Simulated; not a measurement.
**AlAs: trigonal deformation path**

The calculation used an electronic-structure code, DFT PBE, scalar-relativistic, plane waves, PAW. The runs took a 420 eV cutoff, a Γ-centred 22×22×22 mesh and Gaussian smearing (0.15 eV). No spin polarisation. Energies are free energies at this smearing, counted from the undisturbed cell; pressure is positive in compression.

Zero of the scan (relaxed at this level; with this scan's settings it stands at -0.1 GPa; this rock-salt form isn't the usual structure):

```
Al As
1.0
     0.00000    2.65229    2.65229
     2.65229    0.00000    2.65229
     2.65229    2.65229    0.00000
Al As
1 1
Direct
  0.50000 0.50000 0.50000
  0.00000 0.00000 0.00000
```

At fixed volume and fractional coordinates, lengths along (0.577, 0.577, 0.577) are scaled against those across it; ρ is that ratio over its starting value. The cell is metallic on the mesh throughout. At ρ = 0.500 the cell becomes cubic (Pm-3m), and there the slope of the energy vanishes by symmetry.

```tsv
ρ	ΔE (meV/atom)	pressure (GPa)
0.500	?	?
0.600	349.7	-1.8
0.710	267.4	-0.3
0.850	?	?
1.000	0.0	-0.1
1.410	336.5	0.3
2.000	450.1	-1.9
```

(1) Give the withheld values.

Results:

(1) ΔE (meV/atom) at ρ = 0.500: 351.6; pressure (GPa) at ρ = 0.500: -3.2; ΔE (meV/atom) at ρ = 0.850: 67.1; pressure (GPa) at ρ = 0.850: -0.1.

Cost: 7 runs of about 2.5 core-minutes in all, on Arm Neoverse V1 (shared hosts).